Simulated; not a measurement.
# TiSe (P6_3/mmc): further runs

One crystal, TiSe, is run at these levels: LDA; tasks: single point, equation of state.

Everything below comes from runs of the program. Logs are shortened: lines on timing, memory, paths and dates and some standing lists are left out, and cuts for length are marked.

## 1. The structure

The structure is hexagonal, space group P6_3/mmc (No. 194). Conventional cell: a = 3.559 Å, b = 3.559 Å, c = 6.220 Å, α = 90.00°, β = 90.00°, γ = 120.00°. Around Se (site symmetry -6m2) lie 6 Ti at 2.58 Å. Ti (site symmetry -3m) is surrounded by 6 Se at 2.58 Å.

## 2. Single point, LDA, 16.03 Å³/atom (volume scaled by 0.94)

The input, input.yaml:

```yaml
crystal:
  lattice:
    - [3.4863469609, 0.0, 0.0]
    - [-1.7431734805, 3.0192650346, 0.0]
    - [0.0, 0.0, 6.0930255962]
  atoms:
    - { symbol: Se, position: [0.6666666667, 0.3333333333, 0.75] }
    - { symbol: Se, position: [0.3333333333, 0.6666666667, 0.25] }
    - { symbol: Ti, position: [0.0, 0.0, 0.5] }
    - { symbol: Ti, position: [0.0, 0.0, 0.0] }
kpoints:
  mp_grid: { grid: [9, 9, 5] }
scf:
  occupations: { method: fermi_dirac, width: 0.05 }
hamiltonian:
  xc: lda
  pseudopotentials: { kind: all_electron, lapw: { basis_error: 0.002 } }
output:
  forces: true
  stress: true
  eigenvalues: true
```

Potentials or basis: all-electron LAPW, scalar-relativistic.

Run with:

```bash
$ dft run input.yaml --threads 2 --pin off --max-ram 6144MiB --backend cpu --events-out ev --progress --plain --runs-dir out
```

The program printed:

```text
Warning: RAYON_NUM_THREADS=2 ignored (pool sized by the plan → 2); use --threads N
LAPW: plane waves up to 8.227 Å⁻¹, error target 2.0e-3 eV per atom; small_component_spin mean_spin; Ti in spheres of 1.274 Å, 12 of its electrons in bands, Dirac shells []; Se in spheres of 1.251 Å, 24 of its electrons in bands, Dirac shells [] (how accurate: hamiltonian.pseudopotentials.lapw.basis_error, Limitations)
Engine: dft, aarch64-unknown-linux-gnu
Pseudopotentials: kind: all_electron
Pseudopotential: Se, LAPW, valence charge 24, lapw/all_electron/scalar/gaussian/Se, Koelling and Harmon's equation, gaussian nucleus
Pseudopotential: Ti, LAPW, valence charge 12, lapw/all_electron/scalar/gaussian/Ti, Koelling and Harmon's equation, gaussian nucleus
Functional definition: SPW92
  exchange = slater_x
  correlation = pw_c
Crystal: 4 atoms, lattice volume = 64.136 Å³
Basis set: ecut = 257.86375944626826 eV, 597 PW (Γ), exchange–correlation at level 2
Bands: 44, of which v1, the nominal top of the filled ones, is band 36 counted from 1 (35 counted from 0)
Symmetry: 24 space group operations
Space group: P63/mmc (ITA 194), of the structure as read, at distance tolerance 4.0e-5 Å
k-points: 36 of 405
Non-local potential: Se, projectors of the file, none
Non-local potential: Ti, projectors of the file, none
Initial density: superposition of atomic densities (chi_scale 0.1, normalization cell, long waves kept (reshape's long-wave potential 0.00 eV rms))
Initial wavefunctions: plane waves of lowest kinetic energy (no species holds an atomic orbital)
Functional: x = slater, c = lda
iter 1 solved again at ethr=4.29e-4 eV; its pass at ethr=1.00e-1 eV (dr2=3.09e-1 eV) is discarded
SCF iter   1: F=—  HF=-178452.980685 eV  |F-HF|=—  |Δ(HF+E_count)|=         —  Δρ=1.97e-2  dr2=3.11e-1  ethr=4.29e-4  ⟨swp⟩=2.6  Hψ=10446  notcnv=0
preconditioner: auto → Kerker (q_TF=auto, 2.781 Å⁻¹)  [metal: Δε(μ)=0.010 eV  Ē_g=8.111 eV  σ=0.050 eV  W_gap=0.05  n_scr=22 (ndim 8)  ℏωp=20.7 eV  f_vac=0.000  D(μ)=3.56/eV (n_scr^D=36)]
SCF iter   2: F=—  HF=-178452.878056 eV  |F-HF|=—  |Δ(HF+E_count)|=   1.03e-1  Δρ=1.36e-2  dr2=1.73e-1  ethr=4.29e-4  ⟨swp⟩=2.0  Hψ=5043  notcnv=0
SCF iter   3: F=—  HF=-178452.839941 eV  |F-HF|=—  |Δ(HF+E_count)|=   3.81e-2  Δρ=7.50e-3  dr2=5.41e-2  ethr=2.40e-4  ⟨swp⟩=2.0  Hψ=5000  notcnv=0
SCF iter   4: F=—  HF=-178452.820624 eV  |F-HF|=—  |Δ(HF+E_count)|=   1.93e-2  Δρ=3.00e-3  dr2=9.81e-3  ethr=7.51e-5  ⟨swp⟩=2.2  Hψ=4988  notcnv=0
SCF iter   5: F=—  HF=-178452.817216 eV  |F-HF|=—  |Δ(HF+E_count)|=   3.41e-3  Δρ=1.44e-3  dr2=1.74e-3  ethr=1.36e-5  ⟨swp⟩=2.4  Hψ=4767  notcnv=0
SCF iter   6: F=—  HF=-178452.816916 eV  |F-HF|=—  |Δ(HF+E_count)|=   2.99e-4  Δρ=6.31e-4  dr2=2.48e-4  ethr=2.41e-6  ⟨swp⟩=2.0  Hψ=4743  notcnv=0
iter 7 solved again at ethr=3.18e-8 eV; its pass at ethr=3.44e-7 eV (dr2=2.29e-5 eV) is discarded
SCF iter   7: F=—  HF=-178452.816877 eV  |F-HF|=—  |Δ(HF+E_count)|=   3.96e-5  Δρ=1.97e-4  dr2=2.29e-5  ethr=3.18e-8  ⟨swp⟩=2.0  Hψ=7995  notcnv=0
SCF iter   8: F=—  HF=-178452.816880 eV  |F-HF|=—  |Δ(HF+E_count)|=   3.16e-6  Δρ=3.37e-5  dr2=1.16e-6  ethr=3.18e-8  ⟨swp⟩=2.0  Hψ=4745  notcnv=0
SCF iter   9: F=—  HF=-178452.816880 eV  |F-HF|=—  |Δ(HF+E_count)|=   2.59e-7  Δρ=1.43e-5  dr2=1.72e-7  ethr=1.61e-9  ⟨swp⟩=2.0  Hψ=4746  notcnv=0
SCF iter  10: F=-178452.816880 eV  HF=-178452.816880 eV  |F-HF|=2.52e-8  |Δ(HF+E_count)|=   3.59e-8  Δρ=5.51e-6  dr2=2.83e-8  ethr=2.39e-10  ⟨swp⟩=2.0  Hψ=4745  notcnv=0
SCF 1 converged in 10 iterations: F = -178452.816880 eV  dr2 = 2.83e-8
SCF converged after 10 iterations
Free energy (F): -178452.816880 eV
Harris-Foulkes:  -178452.816880 eV  (|F-HF|=2.52e-8)
Internal energy: -178452.785731 eV  (E = F + TS)
E sigma→0 (E₀):  -178452.801306 eV
Entropy (-TS):   -0.031148 eV (-7.787 meV/atom)
Fermi energy:    16.155947 eV
--- Per-component energies (eV) ---
  E_band       = -3178.479571
  E_kinetic    = 181961.437569
  E_xc         = -6821.616459
  E_electrostatic = -353592.606842  (all electrons and nuclei)
  E_smearing   = -0.031148  (= −TS)
  E_closure    = 0.000000  (closes the sum)
  E_atoms      = -178424.717360  (free atoms, spherical and without spin; not in F)
  Σ components = -178452.816880   (vs F -178452.816880, Δ=0.00e0)
  Basis errors (estimates in eV, not in F): energy 5.8e-4 per atom: plane waves 5.1e-4 (2.9e-4 summed), levels above the bands 1.7e-33, relativity 4.8e-9, radial functions 6.3e-5, core shells 1.0e-6; eigenvalues (radial functions only) 2.6e-6; not estimated: angular momenta, meshes, grids; target (lapw.basis_error) 2.0e-3; muffin-tin radii Ti 1.274 Å, Se 1.251 Å
--- Forces (eV/Å), atoms counted from 1 ---
  atom   1  Se    -0.00000000     0.00000000     0.00000000
  atom   2  Se     0.00000000    -0.00000000     0.00000000
  atom   3  Ti    -0.00000000    -0.00000000     0.00000000
  atom   4  Ti    -0.00000000     0.00000000    -0.00000000
  max |Σ_I F_I| component: 2.63e-31 eV/Å
--- Stress (GPa, compression-positive) ---
        0.151585       0.000000       0.000000
        0.000000       0.151585       0.000000
        0.000000       0.000000      12.364235
  P = ⅓ Tr σ = 4.2225 GPa (42.225 kbar)
--- Band table (eV; the first three rows and the last of 36) ---
  k-point 0: bands = ["-192.0537", "-192.0537", "-132.0972", "-132.0972", "-132.0908", "-132.0908", "-132.0908", "-132.0908", "-40.5053", "-40.4765", "-32.8705", "-32.8705", "-32.8700", "-32.8700", "-32.8596", "-32.8590", "-32.8580", "-32.8580", "-32.8576", "-32.8576", "-17.2720", "-17.1270", "-17.1270", "-17.0949", "-17.0949", "-16.9656", "-0.0209", "1.5610", "8.2688", "11.7877", "11.7877", "13.9249", "14.0930", "14.6107", "14.6107", "15.6417", "15.6417", "15.6748", "15.6748", "17.4340", "17.4340", "18.7381", "19.6313", "20.1275"]
  k-point 1: bands = ["-192.0537", "-192.0537", "-132.0972", "-132.0972", "-132.0908", "-132.0908", "-132.0908", "-132.0908", "-40.5026", "-40.4793", "-32.8705", "-32.8705", "-32.8701", "-32.8701", "-32.8596", "-32.8591", "-32.8579", "-32.8579", "-32.8576", "-32.8576", "-17.2434", "-17.1240", "-17.1240", "-17.0979", "-17.0979", "-16.9955", "0.0993", "1.3628", "8.6746", "11.9307", "11.9307", "12.7033", "13.9133", "13.9133", "14.9593", "15.7513", "15.7513", "16.3388", "16.3388", "17.4182", "17.4182", "17.9731", "20.2048", "20.2048"]
  k-point 2: bands = ["-192.0537", "-192.0537", "-132.0972", "-132.0972", "-132.0908", "-132.0908", "-132.0908", "-132.0908", "-40.4954", "-40.4865", "-32.8704", "-32.8704", "-32.8702", "-32.8702", "-32.8594", "-32.8593", "-32.8578", "-32.8578", "-32.8577", "-32.8577", "-17.1679", "-17.1159", "-17.1159", "-17.1060", "-17.1060", "-17.0732", "0.4356", "0.9092", "9.7386", "11.1760", "12.3532", "12.3532", "13.0330", "13.0330", "15.8407", "16.0540", "16.0540", "16.4353", "16.4353", "16.8651", "18.1626", "18.1626", "19.3136", "19.3136"]
  k-point 35: bands = ["-192.0537", "-192.0537", "-132.0972", "-132.0972", "-132.0909", "-132.0909", "-132.0909", "-132.0909", "-40.4839", "-40.4756", "-32.8711", "-32.8711", "-32.8700", "-32.8695", "-32.8580", "-32.8580", "-32.8562", "-32.8562", "-32.8562", "-32.8558", "-17.2049", "-17.2049", "-17.1890", "-17.1890", "-17.1282", "-17.0424", "1.8444", "1.8444", "9.6580", "9.6580", "10.0802", "10.7418", "11.3144", "11.3144", "15.8651", "15.8651", "16.7856", "17.2520", "17.5753", "17.5753", "18.0197", "18.0197", "20.1775", "20.1775"]
```

It took 17 s on 2 threads of Arm Neoverse V1, shared host; peak memory 0.43 GiB.

What came out:

```
Free energy            : -178452.8169 eV
Pressure               : 4.2 GPa
Band gap on the k mesh : none (metal or under the smearing width)
```

## 3. Single point, LDA, 16.38 Å³/atom (volume scaled by 0.96)

Changes to input.yaml since step 2:

```diff
@@ -2,5 +2,5 @@
   lattice:
-    - [3.4863469609, 0.0, 0.0]
-    - [-1.7431734805, 3.0192650346, 0.0]
-    - [0.0, 0.0, 6.0930255962]
+    - [3.510899509, 0.0, 0.0]
+    - [-1.7554497545, 3.040528165, 0.0]
+    - [0.0, 0.0, 6.1359356409]
   atoms:
```

Potentials or basis: all-electron LAPW, scalar-relativistic.

Run with:

```bash
$ dft run input.yaml --threads 2 --pin off --max-ram 6144MiB --backend cpu --events-out ev --progress --plain --runs-dir out
```

It took 15 s on 2 threads of Arm Neoverse V1, shared host; peak memory 0.42 GiB.

The run converged. Its results:

```yaml
Free_energy: -178452.8398 eV
Pressure: 1.2 GPa
Band_gap_on_the_k_mesh: none (metal or under the smearing width)
```

## 4. Single point, LDA, 16.72 Å³/atom (volume scaled by 0.98)

Changes to input.yaml since step 3:

```diff
@@ -2,5 +2,5 @@
   lattice:
-    - [3.510899509, 0.0, 0.0]
-    - [-1.7554497545, 3.040528165, 0.0]
-    - [0.0, 0.0, 6.1359356409]
+    - [3.5351133742, 0.0, 0.0]
+    - [-1.7675566871, 3.0614979874, 0.0]
+    - [0.0, 0.0, 6.1782537757]
   atoms:
```

Run with:

```bash
$ dft run input.yaml --threads 2 --pin off --max-ram 6144MiB --backend cpu --events-out ev --progress --plain --runs-dir out
```

Wall time 15 s (2 threads of Arm Neoverse V1, shared host); peak memory 0.42 GiB.

The run converged. Its results:

```
Free energy            : -178452.8380 eV
Pressure               : -1.5 GPa
Band gap on the k mesh : none (metal or under the smearing width)
```

## 5. Single point, LDA, 17.06 Å³/atom

Changes to input.yaml since step 4:

```diff
@@ -2,5 +2,5 @@
   lattice:
-    - [3.5351133742, 0.0, 0.0]
-    - [-1.7675566871, 3.0614979874, 0.0]
-    - [0.0, 0.0, 6.1782537757]
+    - [3.559, 0.0, 0.0]
+    - [-1.7795, 3.0821844121, 0.0]
+    - [0.0, 0.0, 6.22]
   atoms:
```

Run with:

```bash
$ dft run input.yaml --threads 2 --pin off --max-ram 6144MiB --backend cpu --events-out ev --progress --plain --runs-dir out
```

It took 15 s on 2 threads of Arm Neoverse V1, shared host; peak memory 0.42 GiB.

It converged, with:

```yaml
Free_energy: -178452.8144 eV
Pressure: -4.0 GPa
Band_gap_on_the_k_mesh: none (metal or under the smearing width)
```

## 6. Single point, LDA, 17.40 Å³/atom (volume scaled by 1.02)

Changes to input.yaml since step 5:

```diff
@@ -2,5 +2,5 @@
   lattice:
-    - [3.559, 0.0, 0.0]
-    - [-1.7795, 3.0821844121, 0.0]
-    - [0.0, 0.0, 6.22]
+    - [3.5825702233, 0.0, 0.0]
+    - [-1.7912851117, 3.1025968243, 0.0]
+    - [0.0, 0.0, 6.2611932535]
   atoms:
```

Potentials or basis: all-electron LAPW, scalar-relativistic.

Run with:

```bash
$ dft run input.yaml --threads 2 --pin off --max-ram 6144MiB --backend cpu --events-out ev --progress --plain --runs-dir out
```

It took 15 s on 2 threads of Arm Neoverse V1, shared host; peak memory 0.42 GiB.

The run converged. Its results:

| Quantity | Value |
| --- | --- |
| Free energy | -178452.7712 eV |
| Pressure | -6.1 GPa |
| Band gap on the k mesh | none (metal or under the smearing width) |

## 7. Single point, LDA, 17.74 Å³/atom (volume scaled by 1.04)

Changes to input.yaml since step 6:

```diff
@@ -2,5 +2,5 @@
   lattice:
-    - [3.5825702233, 0.0, 0.0]
-    - [-1.7912851117, 3.1025968243, 0.0]
-    - [0.0, 0.0, 6.2611932535]
+    - [3.6058343182, 0.0, 0.0]
+    - [-1.8029171591, 3.1227441214, 0.0]
+    - [0.0, 0.0, 6.3018514918]
   atoms:
```

Run with:

```bash
$ dft run input.yaml --threads 2 --pin off --max-ram 6144MiB --backend cpu --events-out ev --progress --plain --runs-dir out
```

It took 14 s on 2 threads of Arm Neoverse V1, shared host; peak memory 0.41 GiB.

Results (log left out):

```yaml
Free_energy: -178452.7107 eV
Pressure: -8.1 GPa
Band_gap_on_the_k_mesh: none (metal or under the smearing width)
```

## 8. Single point, LDA, 18.08 Å³/atom (volume scaled by 1.06)

Changes to input.yaml since step 7:

```diff
@@ -2,5 +2,5 @@
   lattice:
-    - [3.6058343182, 0.0, 0.0]
-    - [-1.8029171591, 3.1227441214, 0.0]
-    - [0.0, 0.0, 6.3018514918]
+    - [3.628802035, 0.0, 0.0]
+    - [-1.8144010175, 3.1426347476, 0.0]
+    - [0.0, 0.0, 6.3419917555]
   atoms:
```

Run with:

```bash
$ dft run input.yaml --threads 2 --pin off --max-ram 6144MiB --backend cpu --events-out ev --progress --plain --runs-dir out
```

It took 14 s on 2 threads of Arm Neoverse V1, shared host; peak memory 0.41 GiB.

The run converged. Its results:

```yaml
Free_energy: -178452.6345 eV
Pressure: -9.8 GPa
Band_gap_on_the_k_mesh: none (metal or under the smearing width)
```

## 9. Equation of state, LDA

Potentials or basis: all-electron LAPW, scalar-relativistic.

This step only gathers the single runs of the series.

What came out:

| Quantity | Value |
| --- | --- |
| Equilibrium volume | 16.52 Å³/atom |
| Bulk modulus at fixed shape and positions | 133 GPa |
| Pressure derivative of the bulk modulus | 4.6 |

Energy against volume, from the lowest point:
```tsv
volume (Å³/atom)	energy (meV/atom)
16.034	5.72
16.375	0.00
16.716	0.44
17.058	6.35
17.399	17.14
17.740	32.26
18.081	51.31
```

Caveat: the cell was scaled at fixed shape and fractional positions, which overstates the stiffness of a crystal with free parameters, most of all of layers and chains.
